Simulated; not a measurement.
# YSb (Fm-3m): further runs

The runs below take YSb through band structure, with PBEsol.

All numbers are computed with an electronic-structure code; they aren't measurements. Logs are shortened: lines on timing, memory, paths and dates and some standing lists are left out, and cuts for length are marked.

## Step 1: Starting point

It takes space group Fm-3m (No. 225, cubic). The conventional cell has a = 6.190 Å, b = 6.190 Å, c = 6.190 Å, α = 90.00°, β = 90.00°, γ = 90.00°. Sb (site symmetry m-3m) is surrounded by 6 Y at 3.10 Å. Y (site symmetry m-3m) is surrounded by 6 Sb at 3.10 Å.

## Step 2: Band structure, PBEsol

input.yaml reads:

```yaml
crystal:
  lattice:
    - [0.0, 3.095, 3.095]
    - [3.095, 0.0, 3.095]
    - [3.095, 3.095, 0.0]
  atoms:
    - { symbol: Sb, position: [0.0, 0.0, 0.0] }
    - { symbol: "Y", position: [0.5, 0.5, 0.5] }
kpoints:
  mp_grid: { grid: [6, 6, 6] }
  band_path:
    path:
      - [0.0, 0.0, 0.0]
      - [0.5, 0.0, 0.5]
      - [0.5, 0.25, 0.75]
      - [0.375, 0.375, 0.75]
      - [0.0, 0.0, 0.0]
      - [0.5, 0.5, 0.5]
      - [0.625, 0.25, 0.625]
      - [0.5, 0.25, 0.75]
    npoints: 10
scf:
  occupations: { method: fermi_dirac, width: 0.05 }
hamiltonian:
  xc: pbesol
  pseudopotentials: { kind: all_electron, lapw: { basis_error: 0.001 } }
output:
  forces: true
  stress: true
  eigenvalues: true
```

Potentials or basis: all-electron LAPW, scalar-relativistic.

On the command line:

```sh
> dft run input.yaml --threads 1 --pin off --max-ram 3072MiB --backend cpu --events-out ev --progress --plain --runs-dir out
```

The log of the run:

```text
Warning: RAYON_NUM_THREADS=1 ignored (pool sized by the plan → 1); use --threads N
LAPW: plane waves up to 6.920 Å⁻¹, error target 1.0e-3 eV per atom; small_component_spin mean_spin; Y in spheres of 1.509 Å, 27 of its electrons in bands, Dirac shells []; Sb in spheres of 1.586 Å, 23 of its electrons in bands, Dirac shells [] (how accurate: hamiltonian.pseudopotentials.lapw.basis_error, Limitations)
Engine: dft, aarch64-unknown-linux-gnu
Pseudopotentials: kind: all_electron
Pseudopotential: Sb, LAPW, valence charge 23, lapw/all_electron/scalar/gaussian/Sb, Koelling and Harmon's equation, gaussian nucleus
Pseudopotential: Y, LAPW, valence charge 27, lapw/all_electron/scalar/gaussian/Y, Koelling and Harmon's equation, gaussian nucleus
Functional definition: PBEsol
  exchange = pbesol_x
  correlation = pbesol_c
Crystal: 2 atoms, lattice volume = 59.294 Å³
Basis set: ecut = 182.42270575482382 eV, 331 PW (Γ), exchange–correlation at level 2
Bands: 30, of which v1, the nominal top of the filled ones, is band 25 counted from 1 (24 counted from 0)
Symmetry: 48 space group operations
Space group: Fm-3m (ITA 225), of the structure as read, at distance tolerance 3.9e-5 Å
k-points: 16 of 216
Non-local potential: Sb, projectors of the file, none
Non-local potential: Y, projectors of the file, none
Initial density: superposition of atomic densities (chi_scale 0.1, normalization cell, long waves kept (reshape's long-wave potential 0.00 eV rms))
Initial wavefunctions: plane waves of lowest kinetic energy (no species holds an atomic orbital)
Functional: x = pbesol(κ = 0.804, μ = 0.12345679012345678), c = pbesol(β = 0.046)
iter 1 solved again at ethr=1.04e-3 eV; its pass at ethr=1.00e-1 eV (dr2=5.18e-1 eV) is discarded
SCF iter   1: F=—  HF=-268360.088838 eV  |F-HF|=—  |Δ(HF+E_count)|=         —  Δρ=2.01e-2  dr2=5.18e-1  ethr=1.04e-3  ⟨swp⟩=2.2  Hψ=2863  notcnv=0
preconditioner: auto → none  [insulator: Δε(μ)=0.302 eV  Ē_g=7.119 eV  σ=0.050 eV  W_gap=0.91  n_scr=14 (ndim 8)  ℏωp=13.6 eV  f_vac=0.000  D(μ)=0.12/eV (n_scr^D=0)  ε∞_Penn≈4.7]
iter 2 solved again at ethr=2.04e-5 eV; its pass at ethr=1.04e-3 eV (dr2=1.02e-2 eV) is discarded
SCF iter   2: F=—  HF=-268359.960124 eV  |F-HF|=—  |Δ(HF+E_count)|=   1.29e-1  Δρ=5.12e-3  dr2=1.02e-2  ethr=2.04e-5  ⟨swp⟩=2.0  Hψ=2512  notcnv=0
SCF iter   3: F=—  HF=-268359.952782 eV  |F-HF|=—  |Δ(HF+E_count)|=         —  Δρ=3.63e-3  dr2=1.22e-2  ethr=2.04e-5  ⟨swp⟩=2.4  Hψ=1522  notcnv=0
the basis was enlarged: its passes take 139.6 KiB over the memory plan, 1 of 1 planned eigensolver slots
SCF iter   4: F=—  HF=-268359.953254 eV  |F-HF|=—  |Δ(HF+E_count)|=   4.72e-4  Δρ=6.12e-4  dr2=1.63e-4  ethr=2.04e-5  ⟨swp⟩=2.0  Hψ=1453  notcnv=0
SCF iter   5: F=—  HF=-268359.953308 eV  |F-HF|=—  |Δ(HF+E_count)|=   5.38e-5  Δρ=7.67e-5  dr2=1.86e-6  ethr=3.26e-7  ⟨swp⟩=2.1  Hψ=1457  notcnv=0
SCF iter   6: F=—  HF=-268359.953311 eV  |F-HF|=—  |Δ(HF+E_count)|=   3.25e-6  Δρ=1.31e-5  dr2=7.35e-8  ethr=3.72e-9  ⟨swp⟩=2.9  Hψ=1502  notcnv=0
SCF iter   7: F=-268359.953311 eV  HF=-268359.953311 eV  |F-HF|=3.84e-9  |Δ(HF+E_count)|=   1.03e-7  Δρ=2.00e-6  dr2=1.67e-9  ethr=1.47e-10  ⟨swp⟩=2.9  Hψ=1486  notcnv=0
SCF 1 converged in 7 iterations: F = -268359.953311 eV  dr2 = 1.67e-9
NSCF: frozen V_eff on 71 k-points
SCF converged after 7 iterations
Free energy (F): -268359.953311 eV
Harris-Foulkes:  -268359.953311 eV  (|F-HF|=3.84e-9)
Internal energy: -268359.948291 eV  (E = F + TS)
E sigma→0 (E₀):  -268359.950801 eV
Entropy (-TS):   -0.005020 eV (-2.510 meV/atom)
Fermi energy:    11.864009 eV
--- Per-component energies (eV) ---
  E_band       = -3936.244973
  E_kinetic    = 280712.390007
  E_xc         = -7498.073106
  E_electrostatic = -541574.265191  (all electrons and nuclei)
  E_smearing   = -0.005020  (= −TS)
  E_closure    = 0.000000  (closes the sum)
  E_atoms      = -268348.044920  (free atoms, spherical and without spin; not in F)
  Σ components = -268359.953311   (vs F -268359.953311, Δ=0.00e0)
  Basis errors (estimates in eV, not in F): energy 3.0e-4 per atom: plane waves 2.7e-4 (1.5e-4 summed), levels above the bands 2.1e-37, relativity 8.9e-9, radial functions 3.5e-5, core shells 2.5e-7; eigenvalues (radial functions only) 1.5e-6; not estimated: angular momenta, meshes, grids; target (lapw.basis_error) 1.0e-3; muffin-tin radii Y 1.509 Å, Sb 1.586 Å
--- Forces (eV/Å), atoms counted from 1 ---
  atom   1  Sb    -0.00000000     0.00000000     0.00000000
  atom   2  Y      0.00000000     0.00000000     0.00000000
  max |Σ_I F_I| component: 1.91e-30 eV/Å
--- Stress (GPa, compression-positive) ---
       -2.114488       0.000000      -0.000000
        0.000000      -2.114488      -0.000000
       -0.000000      -0.000000      -2.114488
  P = ⅓ Tr σ = -2.1145 GPa (-21.145 kbar)
--- Band table (eV; the first three rows and the last of 16) ---
  k-point 0: bands = ["-269.0200", "-269.0200", "-269.0200", "-133.8961", "-133.8961", "-133.8961", "-133.8843", "-133.8843", "-130.8994", "-83.9249", "-83.9249", "-83.9249", "-30.7353", "-15.8758", "-15.8758", "-15.8427", "-15.8427", "-15.8427", "-10.7199", "-10.7199", "-10.7199", "2.1803", "12.7814", "12.7814", "12.7814", "13.1226", "13.1226", "13.1226", "13.7408", "13.7408"]
  k-point 1: bands = ["-269.0200", "-269.0200", "-269.0200", "-133.8961", "-133.8961", "-133.8961", "-133.8843", "-133.8843", "-130.8994", "-83.9249", "-83.9249", "-83.9249", "-30.7341", "-15.8776", "-15.8776", "-15.8426", "-15.8420", "-15.8420", "-10.7455", "-10.7177", "-10.7177", "2.4627", "10.8151", "11.5703", "11.5703", "13.5123", "13.5123", "13.6714", "15.3102", "15.3102"]
  k-point 2: bands = ["-269.0200", "-269.0200", "-269.0200", "-133.8961", "-133.8961", "-133.8961", "-133.8843", "-133.8843", "-130.8994", "-83.9249", "-83.9249", "-83.9249", "-30.7316", "-15.8812", "-15.8812", "-15.8423", "-15.8405", "-15.8405", "-10.7959", "-10.7134", "-10.7134", "3.1590", "8.7706", "10.6018", "10.6018", "14.1342", "14.3113", "14.3113", "17.0678", "17.3873"]
  k-point 15: bands = ["-269.0200", "-269.0200", "-269.0200", "-133.8961", "-133.8961", "-133.8961", "-133.8843", "-133.8843", "-130.8994", "-83.9249", "-83.9249", "-83.9249", "-30.7292", "-15.8777", "-15.8734", "-15.8428", "-15.8391", "-15.8371", "-10.7897", "-10.7652", "-10.7473", "3.4889", "9.3517", "10.0629", "10.1035", "13.3876", "14.7700", "15.1017", "15.5900", "15.9526"]
```

Wall time 11 s (1 thread of Arm Neoverse V2, shared host); peak memory 0.26 GiB.

What came out:

* Free energy: -268359.9533 eV
* Pressure: -2.1 GPa
* Band gap along the path: none (metal or under the smearing width)

Levels at the corners of the path, in eV from the Fermi level:
```csv
point,band 21,band 22,band 23,band 24,band 25,band 26,band 27,band 28,band 29,band 30
Γ,-22.58,-9.68,0.92,0.92,0.92,1.26,1.26,1.26,1.88,1.88
X,-22.62,-8.53,-2.71,-0.56,-0.56,-0.28,2.70,3.04,3.72,3.72
W,-22.61,-8.32,-2.23,-2.23,-2.06,2.50,2.50,2.93,3.73,4.16
K,-22.60,-8.35,-2.49,-2.49,-1.15,1.20,3.30,3.68,3.73,4.12
Γ,-22.58,-9.68,0.92,0.92,0.92,1.26,1.26,1.26,1.88,1.88
L,-22.58,-8.23,-4.02,-1.60,-1.60,3.06,3.06,3.30,3.50,6.25
U,-22.60,-8.35,-2.49,-2.49,-1.15,1.20,3.30,3.68,3.73,4.12
W,-22.61,-8.32,-2.23,-2.23,-2.06,2.50,2.50,2.93,3.73,4.16
```

Caveat: the k mesh is thin for a metal, which can move the energy by tens of meV per atom; spin-orbit coupling is left out, which moves the levels of the heavy elements.

## Step 3: Band structure, PBEsol, spin-orbit coupling, no magnetisation

Changes to input.yaml since step 2:

```diff
@@ -26,2 +26,5 @@
   pseudopotentials: { kind: all_electron, lapw: { basis_error: 0.001 } }
+magnetization:
+  noncollinear: true
+  spin_orbit: true
 output:
```

Potentials or basis: all-electron LAPW, relativistic spinors.

On the command line:

```sh
> dft run input.yaml --threads 1 --pin off --max-ram 3072MiB --backend cpu --events-out ev --progress --plain --runs-dir out
```

The log of the run:

```text
Warning: RAYON_NUM_THREADS=1 ignored (pool sized by the plan → 1); use --threads N
LAPW: plane waves up to 6.941 Å⁻¹, error target 1.0e-3 eV per atom; Dirac's equation on spinors; Y in spheres of 1.513 Å, 27 of its electrons in bands; Sb in spheres of 1.582 Å, 23 of its electrons in bands (how accurate: hamiltonian.pseudopotentials.lapw.basis_error, Limitations)
[... 2 set-up lines as earlier in the session ...]
Pseudopotential: Sb, LAPW, valence charge 23, lapw/all_electron/dirac/gaussian/Sb, Dirac's equation, gaussian nucleus
Pseudopotential: Y, LAPW, valence charge 27, lapw/all_electron/dirac/gaussian/Y, Dirac's equation, gaussian nucleus
[... 3 set-up lines as earlier in the session ...]
non-collinear run that drives no moment, with spin-orbit: no starting moment large enough to seed its density (crystal.atoms[].spin), no starting occupations that ask for one, no magnetisation constraint and no magnetic field, so the semilocal B_xc is pinned to zero
Crystal: 2 atoms, lattice volume = 59.294 Å³
Basis set: ecut = 183.57901088916543 eV, 331 PW (Γ), exchange–correlation at level 2
Bands: 60, of which v1, the nominal top of the filled ones, is band 50 counted from 1 (49 counted from 0)
Symmetry: 48 space group operations + 48 with time reversal
[... 33 lines left out ...]
Fermi energy:    11.924354 eV
--- Per-component energies (eV) ---
  E_band       = -3938.002518
  E_kinetic    = 281047.036519
  E_xc         = -7501.221024
  E_electrostatic = -541971.462774  (all electrons and nuclei)
  E_smearing   = -0.003655  (= −TS)
  E_closure    = 0.000000  (closes the sum)
  E_atoms      = -268413.701666  (free atoms, spherical and without spin; not in F)
  Σ components = -268425.650933   (vs F -268425.650933, Δ=0.00e0)
  Basis errors (estimates in eV, not in F): energy 2.9e-4 per atom: plane waves 2.5e-4 (1.4e-4 summed), levels above the bands 6.4e-37, relativity 5.6e-8, radial functions 3.5e-5, core shells 2.3e-7; eigenvalues (radial functions only) 1.4e-6; not estimated: angular momenta, meshes, grids; target (lapw.basis_error) 1.0e-3; muffin-tin radii Y 1.513 Å, Sb 1.582 Å
--- Forces (eV/Å), atoms counted from 1 ---
  atom   1  Sb    -0.00000000     0.00000000    -0.00000000
  atom   2  Y     -0.00000000     0.00000000     0.00000000
  max |Σ_I F_I| component: 3.68e-29 eV/Å
--- Stress (GPa, compression-positive) ---
       -2.238063       0.000000      -0.000000
        0.000000      -2.238063       0.000000
       -0.000000       0.000000      -2.238063
  P = ⅓ Tr σ = -2.2381 GPa (-22.381 kbar)
--- Band table (eV; the first three rows and the last of 16) ---
  k-point 0: bands = ["-277.1825", "-277.1825", "-265.1901", "-265.1901", "-265.1901", "-265.1901", "-135.1434", "-135.1434", "-135.1434", "-135.1434", "-133.0029", "-133.0029", "-132.9959", "-132.9959", "-132.9959", "-132.9959", "-130.8397", "-130.8397", "-89.8826", "-89.8826", "-81.2685", "-81.2685", "-81.2685", "-81.2685", "-30.7232", "-30.7232", "-16.5772", "-16.5772", "-16.5772", "-16.5772", "-15.3433", "-15.3433", "-15.3433", "-15.3433", "-15.3230", "-15.3230", "-11.7059", "-11.7059", "-10.2543", "-10.2543", "-10.2543", "-10.2543", "2.1853", "2.1853", "12.2180", "12.2180", "13.0378", "13.0378", "13.0378", "13.0378", "13.1055", "13.1055", "13.1055", "13.1055", "13.1580", "13.1580", "13.7440", "13.7440", "13.7440", "13.7440"]
  k-point 1: bands = ["-277.1825", "-277.1825", "-265.1901", "-265.1901", "-265.1901", "-265.1901", "-135.1434", "-135.1434", "-135.1434", "-135.1434", "-133.0029", "-133.0029", "-132.9959", "-132.9959", "-132.9959", "-132.9959", "-130.8397", "-130.8397", "-89.8826", "-89.8826", "-81.2686", "-81.2686", "-81.2685", "-81.2685", "-30.7220", "-30.7220", "-16.5777", "-16.5777", "-16.5771", "-16.5771", "-15.3453", "-15.3453", "-15.3436", "-15.3436", "-15.3225", "-15.3225", "-11.7108", "-11.7108", "-10.2724", "-10.2724", "-10.2525", "-10.2525", "2.4679", "2.4679", "10.7273", "10.7273", "11.4608", "11.4608", "11.7113", "11.7113", "13.5029", "13.5029", "13.5140", "13.5140", "13.6831", "13.6831", "15.2088", "15.2088", "15.4119", "15.4119"]
  k-point 2: bands = ["-277.1825", "-277.1825", "-265.1901", "-265.1901", "-265.1901", "-265.1901", "-135.1434", "-135.1434", "-135.1434", "-135.1434", "-133.0029", "-133.0029", "-132.9959", "-132.9959", "-132.9959", "-132.9959", "-130.8397", "-130.8397", "-89.8826", "-89.8826", "-81.2686", "-81.2686", "-81.2685", "-81.2685", "-30.7195", "-30.7195", "-16.5788", "-16.5788", "-16.5770", "-16.5770", "-15.3495", "-15.3495", "-15.3441", "-15.3441", "-15.3213", "-15.3213", "-11.7211", "-11.7211", "-10.3073", "-10.3073", "-10.2487", "-10.2487", "3.1649", "3.1649", "8.7426", "8.7426", "10.4624", "10.4624", "10.7296", "10.7296", "14.1263", "14.1263", "14.3156", "14.3156", "14.3181", "14.3181", "17.0356", "17.0356", "17.2953", "17.2953"]
  k-point 15: bands = ["-277.1825", "-277.1825", "-265.1901", "-265.1901", "-265.1901", "-265.1901", "-135.1434", "-135.1434", "-135.1434", "-135.1434", "-133.0029", "-133.0029", "-132.9959", "-132.9959", "-132.9959", "-132.9959", "-130.8397", "-130.8397", "-89.8826", "-89.8826", "-81.2686", "-81.2686", "-81.2686", "-81.2686", "-30.7171", "-30.7171", "-16.5768", "-16.5768", "-16.5738", "-16.5738", "-15.3444", "-15.3444", "-15.3399", "-15.3399", "-15.3196", "-15.3196", "-11.7445", "-11.7445", "-10.3199", "-10.3199", "-10.2932", "-10.2932", "3.4954", "3.4954", "9.3050", "9.3050", "9.9570", "9.9570", "10.2146", "10.2146", "13.3843", "13.3843", "14.7707", "14.7707", "15.1027", "15.1027", "15.5879", "15.5879", "15.9613", "15.9613"]
```

bands.tsv:

```text
[... 85 lines left out ...]
```

It took 92 s on 1 thread of Arm Neoverse V2, shared host; peak memory 0.45 GiB.

Results:

| Quantity | Value |
| --- | --- |
| Free energy | -268425.6509 eV |
| Pressure | -2.2 GPa |
| Band gap along the path | none (metal or under the smearing width) |

Levels at the corners of the path, in eV from the Fermi level:
| point | band 48 | band 49 | band 50 | band 51 | band 52 | band 53 |
| --- | --- | --- | --- | --- | --- | --- |
| Γ | 1.11 | 1.11 | 1.11 | 1.18 | 1.18 | 1.18 |
| X | -0.85 | -0.40 | -0.40 | -0.34 | -0.34 | 2.65 |
| W | -2.22 | -2.04 | -2.04 | 2.38 | 2.38 | 2.49 |
| K | -2.47 | -1.20 | -1.20 | 1.14 | 1.14 | 3.23 |
| Γ | 1.11 | 1.11 | 1.11 | 1.18 | 1.18 | 1.18 |
| L | -1.80 | -1.53 | -1.53 | 2.99 | 2.99 | 3.01 |
| U | -2.47 | -1.20 | -1.20 | 1.14 | 1.14 | 3.23 |
| W | -2.22 | -2.04 | -2.04 | 2.38 | 2.38 | 2.49 |

Caveat: the k mesh is thin for a metal, which can move the energy by tens of meV per atom.
